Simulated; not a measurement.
# Y₂AlN₃ polymorphs, one row open

Method: DFT PBE, scalar-relativistic, plane waves, PAW. Settings: cutoff 420 eV, Γ-centred meshes spaced at most about 0.3 Å⁻¹ (2π included), Gaussian smearing. No spin polarisation.

Temperature and zero-point effects are left out. Rows are sorted by volume; energies count from the lowest form computed. Coordination counts N atoms around Al and Y (those within 1.25 times the shortest such distance or 1.15 times the sum of covalent radii; a plus sign parts nearer from farther groups; a slash parts the counts of unlike sites). The table shows 5 of 6 forms computed.

```tsv
row	form	source	atoms	coordination	V (Å³/atom)	gap on mesh (eV)	ΔE (meV/atom)
1	P-3m1	invented	6	Y 6, Al 6	12.7	0.51	92
2	I4/mmm	invented	6	Y 1+4+1, Al 2+4	13.2	0.54	171
3	P321	invented	6	Y 3+3, Al 3	14.4	1.73	?
4	Cmc2_1	Materials Project	12	Y 4+1, Al 4	15.0	1.87	0
5	P6_3mc	invented	12	Y 4/4+1, Al 1+3	15.8	1.73	152
```

The cell of row 3:

```cif
data_structure
_symmetry_space_group_name_H-M 'P321'
_symmetry_Int_Tables_number 150
_cell_length_a 5.5828
_cell_length_b 5.5828
_cell_length_c 3.2066
_cell_angle_alpha 90.000
_cell_angle_beta 90.000
_cell_angle_gamma 120.000
_cell_volume 86.55
loop_
_atom_site_label
_atom_site_type_symbol
_atom_site_symmetry_multiplicity
_atom_site_Wyckoff_symbol
_atom_site_fract_x
_atom_site_fract_y
_atom_site_fract_z
_atom_site_occupancy
Y1 Y 2 d 0.33333 0.66667 0.07899 1
Al1 Al 1 b 0.00000 0.00000 0.50000 1
N1 N 3 f 0.33218 0.00000 0.50000 1
```

Task: How far above the lowest form does the open row lie?

Result: 236 meV/atom, which puts it above row 2, the highest in the table. Counting N atoms around Al and Y, row 3 has Y 3+3, Al 3 and the lowest form (row 4) has Y 4+1, Al 4.

Materials Project cells can be hypothetical, and an observed structure of this formula, if there is one, may be missing.

Kohn–Sham gaps at this level usually fall short of measured ones. Cells relaxed within their symmetry can be saddle points. Some candidate types were left out of the draw beforehand, so a known form may be missing.
